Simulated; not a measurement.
TiTe:

```xyz
4
Lattice="3.8420 0.0000 0.0000 -1.9210 3.3273 0.0000 0.0000 0.0000 6.4030" Properties=species:S:1:pos:R:3 pbc="T T T"
Te    1.9210    1.1091    4.8022
Te    0.0000    2.2182    1.6007
Ti    0.0000    0.0000    3.2015
Ti    0.0000    0.0000    0.0000
```

Base run:

- Program: an electronic-structure code
- Functional: LDA
- Potentials or basis: built-in PAW
- Cutoff: 420 eV
- Density cutoff: 1680 eV
- k mesh: 8 × 8 × 4
- Occupations: fermi-dirac, width 0.05 eV
- Spin: no spin polarisation

Its results: band gap on the k mesh none (metal or under the smearing width); pressure 0.7 GPa.

**Question.** After a change of settings the same cell gave: band gap on the k mesh none (metal or under the smearing width); pressure 3.4 GPa. Which change was it?
A. occupations from fermi-dirac, width 0.05 eV to gaussian, width 0.1 eV
B. functional from LDA to r2SCAN; cutoff from 420 eV to 500 eV; density cutoff from 1680 eV to 2000 eV
C. functional from LDA to PBEsol
D. functional from LDA to PBEsol; hubbard terms from none to Ti d U = 1 eV; hubbard projectors from none to ortho-atomic (the default)

**Answer.** C.

PBEsol binds less tightly than LDA, so the same cell stands under more pressure.

Caveats: the PAW data sets come from PBE, with cores solved anew for the run's functional, which leaves a small shift of forces and pressure; the density of states is complete only up to the lowest level of the last band computed (some runs).

Not every run made on this cell is shown here.

Timing: 11 timed runs behind this (inputs of 4 atoms) took 2.6 s to 2.1 min of wall time each (median 18 s), on 2 threads of various AMD EPYC and Intel Xeon processors, plus one NVIDIA H100 GPU for 2 of the runs. Of these: LDA single point, 2.6 s on 2 threads; PBEsol band structure with spin-orbit coupling, 1.7 min on 2 threads. Each time covers all that its run computed. The hosts were shared, and the program was a development build.
